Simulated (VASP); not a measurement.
Runs of VASP 6.6.1 on NaFeO2. Symmetry: R-3m, No. 166, trigonal system. Conventional cell: a = 3.019 Å, b = 3.019 Å, c = 15.934 Å, α = 90.00°, β = 90.00°, γ = 120.00°. Fe (site symmetry -3m) is surrounded by 6 O at 1.95 Å. Na (site symmetry -3m) is surrounded by 6 O at 2.49 Å. Around O (site symmetry 3m) lie 3 Fe at 1.95 Å. 

```csv
spin,fixed moment (μB),further INCAR settings,gap on the mesh (eV),moment (μB),largest force (eV/Å)
"collinear, ferromagnetic start",-,ALGO = Normal; EDIFF = 1e-06,(a),10.00,3.51
"collinear, ferromagnetic start",-,ALGO = All; EDIFF = 1e-06; ISYM = 0,1.57,(b),3.23
"collinear, ferromagnetic start",5,ALGO = Normal; EDIFF = 1e-06,-,5.00,1.91
off,-,ALGO = Normal; EDIFF = 1e-06,none,-,1.15
```

Alike in all rows: task single point; level PBEsol+U; potentials or basis VASP PAW PBE potentials, release 64 (Fe, Na_pv, O); Fe d U = 4 eV; cell as given; k mesh 9 × 9 × 7; cutoff (eV) 450; smearing gaussian 0.05 eV.

**Question.** Estimate the missing entries.

**Answer.** (a) 1.42; (b) 0.00.

Caveats: the PAW data sets were made with another functional, which shifts forces and pressure a little; an odd mesh through Γ misses points on the zone boundary, where band edges often lie (some runs); the total moment is fixed, so each spin has its own Fermi level (some runs); U without spin polarisation on a metal has little footing (some runs).

A gap of «none» marks a metal or a gap under the smearing width.

Timing: 4 timed runs behind this (PBEsol+U single point; inputs of 8 atoms) took 16 to 61 min of wall time each, on 4 MPI ranks of Intel Xeon Platinum 8488C (Sapphire Rapids). Launch command: `mpirun -np 4 vasp_std > vasp.out`. The hosts were shared with other jobs.
